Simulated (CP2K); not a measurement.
TaRu in CP2K: the effect of functional

The system is TaRu.

```
CELL_PARAMETERS angstrom
3.18700 0.00000 0.00000
0.00000 3.18700 0.00000
0.00000 0.00000 3.18700
ATOMIC_POSITIONS crystal
Ta 0.50000 0.50000 0.50000
Ru 0.00000 0.00000 0.00000
```

Alike in all runs:

- Program: CP2K 2026.2
- Potentials or basis: POTENTIAL_UZH Ta GTH-PBE-q13, Ru GTH-PBE-q16; TZVP-MOLOPT-PBE-GTH basis
- Density cutoff: 9184 eV
- k mesh: 8 × 8 × 8
- Occupations: fermi-dirac, width 0.05 eV
- Spin: no spin polarisation

```tsv
functional	pressure (GPa)
PBE	-3.2
LDA	-13.9
PBEsol	-10.1
AM05	-11.1
WC	-8.8
HLE16	?
HLE17	-28.5
```

Q: What does the run with functional HLE16 give?

A: Pressure -49.1 GPa.

Caveats: the basis of atomic orbitals isn't converged, which shifts pressures, moduli and gaps; the potentials were made for another functional, which shifts forces and pressure (some runs); the potentials were made for a functional far from this one (some runs); the cell as given lies far from equilibrium (some runs).

Cost: 7 timed runs behind this (inputs of 2 atoms) needed 63 s to 2.6 min of wall time each (median 66 s), on one thread of Intel Xeon Platinum 8488C (Sapphire Rapids). Among them: PBE single point, 63 s; HLE17 band structure, 2.6 min. Each time covers all that its run computed. The hosts were shared with other jobs.
